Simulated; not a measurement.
# K₂S: strain and displacement

```yaml
crystal:
  lattice:
    - [0.00000, 3.69550, 3.69550]
    - [3.69550, 0.00000, 3.69550]
    - [3.69550, 3.69550, 0.00000]
  atoms:
    - { symbol: K, position: [0.25000, 0.25000, 0.25000] }
    - { symbol: K, position: [0.75000, 0.75000, 0.75000] }
    - { symbol: S, position: [0.00000, 0.00000, 0.00000] }
```

Atoms are numbered in the order listed.

The cell is COD entry 1011375, as deposited and not checked against the literature; nothing was relaxed.

Level of theory: DFT, PBEsol, all-electron LAPW, scalar-relativistic.

The runs use a Γ-centred 7×7×7 k mesh, Fermi–Dirac smearing of 0.01 eV, basis error target 0.5 meV/atom, no spin polarisation.

The unchanged cell is at -0.42 GPa.

Semilocal functionals give too small gaps.

x, y and z are the Cartesian axes of the cell as listed; fractional coordinates follow a strain, and an engineering shear is twice the off-diagonal strain component.

With this change (equal xy, yz and zx engineering shear strains of -2 %), what becomes of the energy and stress and forces and gap?

Energy change +1 meV/atom; stress change (xx, yy, zz, yz, xz, xy) 0.03, 0.03, 0.03, 0.23, 0.23, 0.23 GPa, compression positive; change of the force on K2 (-0.028, -0.028, -0.028) eV/Å; gap on the k mesh 2.30 → 2.28 eV.

With this change (equal xy, yz and zx engineering shear strains of -1 %), what becomes of the energy and stress and forces and gap?

Energy change under 1 meV/atom; stress change (xx, yy, zz, yz, xz, xy) 0.01, 0.01, 0.01, 0.11, 0.11, 0.11 GPa, compression positive; change of the force on K2 (-0.013, -0.013, -0.013) eV/Å; gap on the k mesh 2.30 → 2.29 eV.

With equal xy, yz and zx engineering shear strains of +1 %: energy change under 1 meV/atom; stress change (xx, yy, zz, yz, xz, xy) 0.01, 0.01, 0.01, -0.10, -0.10, -0.10 GPa, compression positive; change of the force on K1 (-0.011, -0.011, -0.011) eV/Å; gap on the k mesh 2.30 → 2.29 eV.

With equal xy, yz and zx engineering shear strains of +2 %: energy change +1 meV/atom; stress change (xx, yy, zz, yz, xz, xy) 0.03, 0.03, 0.03, -0.20, -0.20, -0.20 GPa, compression positive; change of the force on K1 (-0.020, -0.020, -0.020) eV/Å; gap on the k mesh 2.30 → 2.28 eV.

Time and hardware: 5 timed runs behind this (inputs of 3 atoms) took 21 to 30 s of wall time each (median 27 s), on one thread of Arm Neoverse V1 or Intel Xeon at 2.5 GHz (Skylake/Cascade Lake). Launch command: `dft run input.yaml --threads 1 --pin off --max-ram 4096MiB --backend cpu --events-out ev --progress --plain --runs-dir out`. The hosts were shared with other jobs. The program was a development build.
